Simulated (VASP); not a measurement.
# GeSe in VASP: further runs

One slab, GeSe, is run at these levels: rev-vdW-DF2; tasks: single point, relaxation of the atoms.

All numbers are computed with VASP 6.6.1; they aren't measurements. Logs are shortened: lines on timing, memory, paths and dates and some standing lists are left out, and cuts for length are marked.

**1. The slab as given**

The cell holds a slab with vacuum, 12 atoms: a = 3.890 Å, b = 4.386 Å, c = 28.778 Å, α = 90.00°, β = 90.00°, γ = 90.00°.

**2. Single point, rev-vdW-DF2**

INCAR

```
SYSTEM = GeSe
AGGAC    = 0.0          
ALGO     = Normal         ! electronic algorithm
DIPOL    = 0.5 0.5 0.500
EDIFF    = 1E-6           ! SCF threshold, eV
ENCUT    = 520            ! plane-wave cutoff, eV
GGA      = MK             ! functional
ICORELEVEL= 1            
IDIPOL   = 3            
ISIF     = 2              ! what is computed and relaxed
ISMEAR   = 0              ! smearing method
KPAR     = 4            
LASPH    = .TRUE.         ! aspherical terms in the spheres
LCHARG   = .FALSE.        ! write CHGCAR
LDIPOL   = .TRUE.       
LREAL    = .FALSE.        ! projectors in reciprocal space
LUSE_VDW = .TRUE.       
LVACPOTAV= .TRUE.       
LVHAR    = .TRUE.       
LWAVE    = .FALSE.        ! write WAVECAR
NELM     = 80             ! most SCF steps
PARAM1   = 0.1234       
PARAM2   = 0.711357     
PREC     = Accurate       ! precision mode
SIGMA    = 0.03           ! smearing width, eV
ZAB_VDW  = -1.8867
```

KPOINTS

```
k-points
0
G
  7 6 1
  0 0 0
```

POSCAR

```
GeSe
1.0
    3.8897890000      0.0000000000      0.0000000000
    0.0000000000      4.3858030000      0.0000000000
    0.0000000000      0.0000000000     28.7778724900
Ge Se
6 6
Direct
    0.2500000000      0.1107220000      0.2606169000
    0.7500000000      0.6107220000      0.3572969300
    0.2500000000      0.3892780000      0.4516599900
    0.7500000000      0.8892780000      0.5483400100
    0.2500000000      0.1107220000      0.6427030700
    0.7500000000      0.6107220000      0.7393831000
    0.7500000000      0.5042900000      0.2688650000
    0.2500000000      0.0042900000      0.3490488400
    0.7500000000      0.9957100000      0.4599080800
    0.2500000000      0.4957100000      0.5400919200
    0.7500000000      0.5042900000      0.6509511600
    0.2500000000      0.0042900000      0.7311350000
```

Potentials or basis: VASP PAW PBE potentials, release 64 (Ge_d, Se).

Launch:

```sh
$ cat potpaw_PBE.64/Ge_d/POTCAR potpaw_PBE.64/Se/POTCAR > POTCAR
$ mpirun -np 4 vasp_std > vasp.out
```

OUTCAR:

```text
SYSTEM = GeSe
   EDIFF = 1E-6
   ENCUT = 520
   GGA = MK
   ISIF = 2
   ISMEAR = 0
   LASPH = .TRUE.
   LREAL = .FALSE.
   NELM = 80
   PREC = Accurate

 ion  position               nearest neighbor table
   1  0.250  0.111  0.261-   8 2.59   7 2.61   7 2.61
   2  0.750  0.611  0.357-   7 2.59   8 2.61   8 2.61
   3  0.250  0.389  0.452-  10 2.59   9 2.61   9 2.61
   4  0.750  0.889  0.548-   9 2.59  10 2.61  10 2.61
   5  0.250  0.111  0.643-  12 2.59  11 2.61  11 2.61
   6  0.750  0.611  0.739-  11 2.59  12 2.61  12 2.61
   7  0.750  0.504  0.269-   2 2.59   1 2.61   1 2.61
   8  0.250  0.004  0.349-   1 2.59   2 2.61   2 2.61
   9  0.750  0.996  0.460-   4 2.59   3 2.61   3 2.61
  10  0.250  0.496  0.540-   3 2.59   4 2.61   4 2.61
  11  0.750  0.504  0.651-   6 2.59   5 2.61   5 2.61
  12  0.250  0.004  0.731-   5 2.59   6 2.61   6 2.61

  LATTYP: Found a simple orthorhombic cell.
 ALAT       =     3.8897890000
 B/A-ratio  =     1.1275169424
 C/A-ratio  =     7.3983119624

  Lattice vectors:

 A1 = (   3.8897890000,   0.0000000000,   0.0000000000)
 A2 = (   0.0000000000,   4.3858030000,   0.0000000000)
 A3 = (   0.0000000000,   0.0000000000,  28.7778724900)

Analysis of symmetry for initial positions (statically):
=====================================================================
 Subroutine PRICEL returns:
 Original cell was already a primitive cell.

 Routine SETGRP: Setting up the symmetry group for a
 simple orthorhombic supercell.

 Subroutine GETGRP returns: Found  4 space group operations
 (whereof  1 operations were pure point group operations)
 out of a pool of  8 trial point group operations.

The static configuration has the point symmetry C_1 .
 The point group associated with its full space group is C_2v.

Analysis of symmetry for dynamics (positions and initial velocities):
=====================================================================
 Subroutine PRICEL returns:
 Original cell was already a primitive cell.

 Routine SETGRP: Setting up the symmetry group for a
 simple orthorhombic supercell.

 Subroutine GETGRP returns: Found  4 space group operations
 (whereof  1 operations were pure point group operations)
 out of a pool of  8 trial point group operations.

The dynamic configuration has the point symmetry C_1 .
 The point group associated with its full space group is C_2v.

 Subroutine INISYM returns: Found  4 space group operations
 (whereof  1 operations are pure point group operations),
 and found     1 'primitive' translations

----------------------------------------------------------------------------------------

                                     Primitive cell

  volume of cell :     490.9461

  direct lattice vectors                    reciprocal lattice vectors
     3.889789000  0.000000000  0.000000000     0.257083353  0.000000000  0.000000000
     0.000000000  4.385803000  0.000000000     0.000000000  0.228008417  0.000000000
     0.000000000  0.000000000 28.777872490     0.000000000  0.000000000  0.034748920

  length of vectors
     3.889789000  4.385803000 28.777872490     0.257083353  0.228008417  0.034748920

  position of ions in fractional coordinates (direct lattice)
     0.250000000  0.110722000  0.260616900
     0.750000000  0.610722000  0.357296930
     0.250000000  0.389278000  0.451659990
     0.750000000  0.889278000  0.548340010
     0.250000000  0.110722000  0.642703070
     0.750000000  0.610722000  0.739383100
     0.750000000  0.504290000  0.268865000
     0.250000000  0.004290000  0.349048840
     0.750000000  0.995710000  0.459908080
     0.250000000  0.495710000  0.540091920
     0.750000000  0.504290000  0.650951160
     0.250000000  0.004290000  0.731135000

  ion indices of the primitive-cell ions
   primitive index   ion index
                 1           1
                 2           2
                 3           3
                 4           4
                 5           5
                 6           6
                 7           7
                 8           8
                 9           9
                10          10
                11          11
                12          12

----------------------------------------------------------------------------------------

 KPOINTS: k-points

Automatic generation of k-mesh.
 Grid dimensions read from file:
 generate k-points for:    7    6    1

 Generating k-lattice:

  Cartesian coordinates                     Fractional coordinates (reciprocal lattice)
     0.036726193  0.000000000  0.000000000     0.142857143  0.000000000  0.000000000
     0.000000000  0.038001403  0.000000000     0.000000000  0.166666667  0.000000000
     0.000000000  0.000000000  0.034748920     0.000000000  0.000000000  1.000000000

  Length of vectors
     0.036726193  0.038001403  0.034748920

  Shift w.r.t. Gamma in fractional coordinates (k-lattice)
     0.000000000  0.000000000  0.000000000

 Subroutine IBZKPT returns following result:
 ===========================================

 Found     16 irreducible k-points:

 Following reciprocal coordinates:
            Coordinates               Weight
  0.000000  0.000000  0.000000      1.000000
  0.142857  0.000000  0.000000      2.000000
  0.285714  0.000000  0.000000      2.000000
  0.428571  0.000000  0.000000      2.000000
  0.000000  0.166667  0.000000      2.000000
  0.142857  0.166667  0.000000      4.000000
[... 8 lines left out ...]
  0.285714  0.500000  0.000000      2.000000
  0.428571  0.500000  0.000000      2.000000
   k-points           NKPTS =     16   k-points in BZ     NKDIM =     16   number of bands    NBANDS=     72
   number of dos      NEDOS =    301   number of ions     NIONS =     12
   total plane-waves  NPLWV = 233280
   dimension x,y,z NGX =    30 NGY =   36 NGZ =  216
   dimension x,y,z NGXF=    60 NGYF=   72 NGZF=  432
   ions per type =               6   6
   NGX,Y,Z   is equivalent  to a cutoff of  12.82, 13.65, 12.48 a.u.
   NGXF,Y,Z  is equivalent  to a cutoff of  25.64, 27.29, 24.96 a.u.
 SYSTEM =  GeSe
   PREC   = accura    normal or accurate (medium, high low for compatibility)
   ISTART =      0    job   : 0-new  1-cont  2-samecut
   ICHARG =      2    charge: 1-file 2-atom 10-const
   ISPIN  =      1    spin polarized calculation?
   LNONCOLLINEAR =      F non collinear calculations
   LSORBIT =      F    spin-orbit coupling
   LASPH  =      T    aspherical Exc in radial PAW
   ENCUT  =  520.0 eV  38.22 Ry    6.18 a.u.   7.23  8.15 53.51*2*pi/ulx,y,z
   NELM   =     80;   NELMIN=  2; NELMDL= -5     # of ELM steps
   EDIFF  = 0.1E-05   stopping-criterion for ELM
   LREAL  =      F    real-space projection
   EDIFFG = 0.1E-04   stopping-criterion for IOM
   NSW    =      0    number of steps for IOM
   IBRION =     -1    ionic relax: 0-MD 1-quasi-New 2-CG
   NFREE  =      0    steps in history (QN), initial steepest desc. (CG)
   ISIF   =      2    stress and relaxation
   ISYM   =      2    0-nonsym 1-usesym 2-fastsym
   POTIM  = 0.5000    time-step for ionic-motion
   TEBEG  =    0.0;   TEEND  =   0.0 temperature during run
   PSTRESS=    0.0 pullay stress
   NELECT =     120.0000    total number of electrons
   NUPDOWN=      -1.0000    fix difference up-down
   EMIN   =  10.00;   EMAX   =-10.00  energy-range for DOS
   EFERMI =   0.00;   METHOD = LEGACY
   ISMEAR =     0;   SIGMA  =   0.03  broadening in eV -4-tet -1-fermi 0-gaus
   EFERMI_NEDOS =   21; number of points for ismear=-14 and -15
   IALGO  =     38    algorithm
   IMIX   =      4    mixing-type and parameters
     AMIX     =   0.40;   BMIX     =  1.00
     AMIX_MAG =   1.60;   BMIX_MAG =  1.00
  volume/ion in A,a.u.               =      40.91       276.09
  Fermi-wavevector in a.u.,A,eV,Ry     =   1.023585  1.934295 14.255184  1.047726
  Thomas-Fermi vector in A             =   2.157326
   LORBIT       =      0    0 simple, 1 ext, 2 COOP (PROOUT), +10 PAW based schemes
   GGA     = MK    functional components
   LHFCALC =     F    Hartree Fock is set to
   AEXX    =    0.0000 exact exchange contribution
   IVDW_NL    =     1    kernel type
   BPARAM     = 6.3000
   IVDW    =     0    specifies the selected vdW correction
   LEPSILON=     F    determine dielectric tensor
   LRPA    =     F    only Hartree local field effects (RPA)
 non-spin polarized calculation
 Gauss-broadening in eV      SIGMA  =   0.03
  energy-cutoff  :      520.00
  volume of cell :      490.95
 maximum number of plane-waves:     13260
 NGX is ok and might be reduce to    30
   NGX = 15   NGY = 17   NGZ =107

 dipolmoment           0.000000      0.000000     -0.000000 electrons x Angstroem

 number of electron     120.0000103 magnetization

 dipolmoment           0.000000      0.000000      0.000000 electrons x Angstroem

 Free energy of the ion-electron system (eV)
  ---------------------------------------------------
  ext. energy  EPLUGINS =         0.00000000
  ---------------------------------------------------
  free energy    TOTEN  =       -24.49944406 eV

  energy without entropy =      -24.49944406  energy(sigma->0) =      -24.49944406

 the core state eigenenergies are
   1-  1s -10954.2845  2s  -1366.0299  2p  -1192.9027  3s   -162.9413  3p   -110.0735

   2-  1s -10954.3040  2s  -1366.0463  2p  -1192.9193  3s   -162.9610  3p   -110.0933

   3-  1s -10954.3417  2s  -1366.0835  2p  -1192.9565  3s   -162.9980  3p   -110.1303

   4-  1s -10954.3417  2s  -1366.0835  2p  -1192.9565  3s   -162.9980  3p   -110.1303

   5-  1s -10954.3040  2s  -1366.0463  2p  -1192.9193  3s   -162.9610  3p   -110.0933

   6-  1s -10954.2845  2s  -1366.0299  2p  -1192.9027  3s   -162.9413  3p   -110.0735

   7-  1s -12496.7529  2s  -1600.2807  2p  -1406.6275  3s   -206.9848  3p   -146.4571
       3d    -46.6457
   8-  1s -12496.8525  2s  -1600.3777  2p  -1406.7248  3s   -207.0817  3p   -146.5540
       3d    -46.7423
   9-  1s -12496.8681  2s  -1600.3939  2p  -1406.7409  3s   -207.0988  3p   -146.5711
       3d    -46.7596
  10-  1s -12496.8681  2s  -1600.3939  2p  -1406.7409  3s   -207.0988  3p   -146.5711
       3d    -46.7596
  11-  1s -12496.8525  2s  -1600.3777  2p  -1406.7248  3s   -207.0817  3p   -146.5540
       3d    -46.7423
  12-  1s -12496.7529  2s  -1600.2807  2p  -1406.6275  3s   -206.9848  3p   -146.4571
       3d    -46.6457

 E-fermi :   0.3830     XC(G=0):  -6.3380

 val. band max:        0.2201422728   @ k =   0.0000   0.3333   0.0000
 cond. band min:       1.1158303708   @ k =   0.0000   0.0000   0.0000
 fundamental gap:      0.8956880979
 Fermi energy:         0.3830284148

 k-point     1 :       0.0000    0.0000    0.0000
  band No.  band energies     occupation
      1     -24.3116      2.00000
      2     -24.3092      2.00000
      3     -24.3079      2.00000
      4     -24.3077      2.00000
      5     -24.2851      2.00000
      6     -24.2801      2.00000
[... 64 lines left out ...]
     71       4.1609      0.00000
     72       4.1929      0.00000
[... 1123 lines left out ...]
     71       5.1648      0.00000
     72       5.1648      0.00000

------------------------ aborting loop because EDIFF is reached ----------------------------------------

  FORCE on cell =-STRESS in cart. coord.  units (eV):
  Direction    XX          YY          ZZ          XY          YZ          ZX
  --------------------------------------------------------------------------------------
  -------------------------------------------------------------------------------------
  Total        0.0664436      0.1103794     -0.9985239      0.0000000      0.0000000      0.0000000
  in kB        0.2168351      0.3602173     -3.2586312      0.0000000      0.0000000      0.0000000
  external PRESSURE =      -0.8938596 kB  Pullay stress =       0.0000000 kB

 VOLUME and BASIS-vectors are now :
 -----------------------------------------------------------------------------
  energy-cutoff  :      520.00
  volume of cell :      490.95
      direct lattice vectors                 reciprocal lattice vectors
     3.889789000  0.000000000  0.000000000     0.257083353  0.000000000  0.000000000
     0.000000000  4.385803000  0.000000000     0.000000000  0.228008417  0.000000000
     0.000000000  0.000000000 28.777872490     0.000000000  0.000000000  0.034748920

 POSITION                                       TOTAL-FORCE (eV/Angst)
 -----------------------------------------------------------------------------------
      0.97245      0.48560      7.50000         0.000000     -0.021521      0.221585
      2.91734      2.67851     10.28225        -0.000000     -0.010211     -0.055892
      0.97245      1.70730     12.99781        -0.000000     -0.011247      0.000981
      2.91734      3.90020     15.78006        -0.000000     -0.011247     -0.000981
      0.97245      0.48560     18.49563         0.000000     -0.010211      0.055892
      2.91734      2.67851     21.27787         0.000000     -0.021521     -0.221585
      2.91734      2.21172      7.73736         0.000000      0.004533     -0.061255
      0.97245      0.01882     10.04488        -0.000000      0.026606     -0.093759
      2.91734      4.36699     13.23518        -0.000000      0.011841     -0.002505
      0.97245      2.17409     15.54270        -0.000000      0.011841      0.002505
      2.91734      2.21172     18.73299        -0.000000      0.026606      0.093759
      0.97245      0.01882     21.04051         0.000000      0.004533      0.061255
 -----------------------------------------------------------------------------------
    total drift:                                0.000000      0.000678     -0.000004

  FREE ENERGIE OF THE ION-ELECTRON SYSTEM (eV)
  ---------------------------------------------------
  free  energy   TOTEN  =       -24.4994440625 eV

  energy  without entropy=      -24.4994440625  energy(sigma->0) =      -24.49944406

Total vdW correction in eV:     20.7697720

 vacuum level on the upper side and lower side of the slab         5.025         5.025
```

Wall time 9.4 min (4 MPI ranks of Intel Xeon 6975P-C (Granite Rapids), shared host); peak memory 1.8 GiB.

What came out:

```
Free energy                            : -24.4994 eV
Largest force                          : 0.223 eV/Å
Band gap on the k mesh                 : 0.90 eV, indirect (least direct gap 1.01 eV)
Ionisation potential of the upper face : 4.80 eV
```

Forces in eV/Å, atoms in the order of the input:
```
Ge   0.000 -0.022  0.222
Ge   0.000 -0.010 -0.056
Ge   0.000 -0.011  0.001
Ge   0.000 -0.011 -0.001
Ge   0.000 -0.010  0.056
Ge   0.000 -0.022 -0.222
Se   0.000  0.005 -0.061
Se   0.000  0.027 -0.094
Se   0.000  0.012 -0.003
Se   0.000  0.012  0.003
Se   0.000  0.027  0.094
Se   0.000  0.005  0.061
```

Core levels (eV, on the scale of the bands):
| atom | levels |
| --- | --- |
| 1 Ge | 1s -10954.3, 2s -1366.0, 2p -1192.9, 3s -162.9, 3p -110.1 |
| 2 Ge | 1s -10954.3, 2s -1366.0, 2p -1192.9, 3s -163.0, 3p -110.1 |
| 3 Ge | 1s -10954.3, 2s -1366.1, 2p -1193.0, 3s -163.0, 3p -110.1 |
| 4 Ge | 1s -10954.3, 2s -1366.1, 2p -1193.0, 3s -163.0, 3p -110.1 |
| 5 Ge | 1s -10954.3, 2s -1366.0, 2p -1192.9, 3s -163.0, 3p -110.1 |
| 6 Ge | 1s -10954.3, 2s -1366.0, 2p -1192.9, 3s -162.9, 3p -110.1 |

Caveat: the PAW data sets were made with another functional, which shifts forces and pressure a little.

**3. Relaxation of the atoms, rev-vdW-DF2**

INCAR

```
AGGAC    = 0.0          
ALGO     = Normal         # electronic algorithm
DIPOL    = 0.5 0.5 0.500
EDIFF    = 1E-6           # SCF threshold, eV
EDIFFG   = -0.02          # ionic threshold
ENCUT    = 520            # plane-wave cutoff, eV
GGA      = MK             # functional
IBRION   = 2              # ionic algorithm
IDIPOL   = 3            
ISIF     = 2              # what is computed and relaxed
ISMEAR   = 0              # smearing method
KPAR     = 4            
LASPH    = T              # aspherical terms in the spheres
LCHARG   = F              # write CHGCAR
LDIPOL   = T            
LREAL    = F              # projectors in reciprocal space
LUSE_VDW = T            
LWAVE    = F              # write WAVECAR
NELM     = 80             # most SCF steps
NSW      = 80             # ionic steps
PARAM1   = 0.1234       
PARAM2   = 0.711357     
PREC     = Accurate       # precision mode
SIGMA    = 0.03           # smearing width, eV
ZAB_VDW  = -1.8867
```

KPOINTS

```
k-points
0
Gamma
  7 6 1
```

POSCAR is that of step 2.

Potentials or basis: VASP PAW PBE potentials, release 64 (Ge_d, Se).

Launch:

```sh
$ cat potpaw_PBE.64/Ge_d/POTCAR potpaw_PBE.64/Se/POTCAR > POTCAR
$ mpirun -np 4 vasp_std > vasp.out
```

It took 51 min on 4 MPI ranks of Intel Xeon 6975P-C (Granite Rapids), shared host; peak memory 1.9 GiB.

It converged, with:

```yaml
Free_energy: -24.5191 eV
Energy_gained_by_relaxing: 1.6 meV/atom
Ionic_steps: 12
Largest_force_after_relaxing: 0.010 eV/Å
Band_gap_on_the_k_mesh: 0.99 eV, indirect (least direct gap 1.19 eV)
```

Forces in eV/Å, atoms in the order of the input:
```
Ge   0.000  0.006 -0.002
Ge   0.000  0.001 -0.004
Ge   0.000  0.002  0.003
Ge   0.000  0.002 -0.003
Ge   0.000  0.001  0.004
Ge   0.000  0.006  0.002
Se   0.000  0.001 -0.005
Se   0.000 -0.010 -0.001
Se   0.000  0.000  0.000
Se   0.000  0.000  0.000
Se   0.000 -0.010  0.001
Se   0.000  0.001  0.005
```

The path:
```csv
step,energy change (eV),largest force (eV/Å),pressure (GPa)
1,0.0000,0.2226,-0.09
2,-0.0051,0.1391,-0.05
3,-0.0078,0.0924,0.02
4,-0.0078,0.1045,0.03
5,-0.0101,0.0956,0.03
6,-0.0138,0.0786,0.06
7,-0.0132,0.1806,0.13
8,-0.0149,0.1221,0.09
9,-0.0169,0.0929,0.07
10,-0.0195,0.0231,0.00
11,-0.0195,0.0207,0.02
12,-0.0196,0.0099,0.03
```

Final structure:
```
CELL_PARAMETERS angstrom
3.88979 0.00000 0.00000
0.00000 4.38580 0.00000
0.00000 0.00000 28.77787
ATOMIC_POSITIONS crystal
Ge 0.25000 0.10655 0.26316
Ge 0.75000 0.60928 0.35540
Ge 0.25000 0.38964 0.45180
Ge 0.75000 0.88964 0.54820
Ge 0.25000 0.10928 0.64460
Ge 0.75000 0.60655 0.73684
Se 0.75000 0.50559 0.26717
Se 0.25000 0.00796 0.35048
Se 0.75000 0.99600 0.45991
Se 0.25000 0.49600 0.54009
Se 0.75000 0.50796 0.64952
Se 0.25000 0.00559 0.73283
```

Levels at points of the mesh, in eV from the valence-band top:
```
           k point  band 57  band 58  band 59  band 60  band 61  band 62  band 63  band 64
(0.00, 0.00, 0.00)    -1.38    -0.63    -0.38    -0.20     0.99     1.87     2.67     2.68
(0.00, 0.50, 0.00)    -0.43    -0.43    -0.30    -0.30     1.33     1.33     1.72     1.72
```

Caveat: the PAW data sets were made with another functional, which shifts forces and pressure a little.

[end of part 1 of 2]
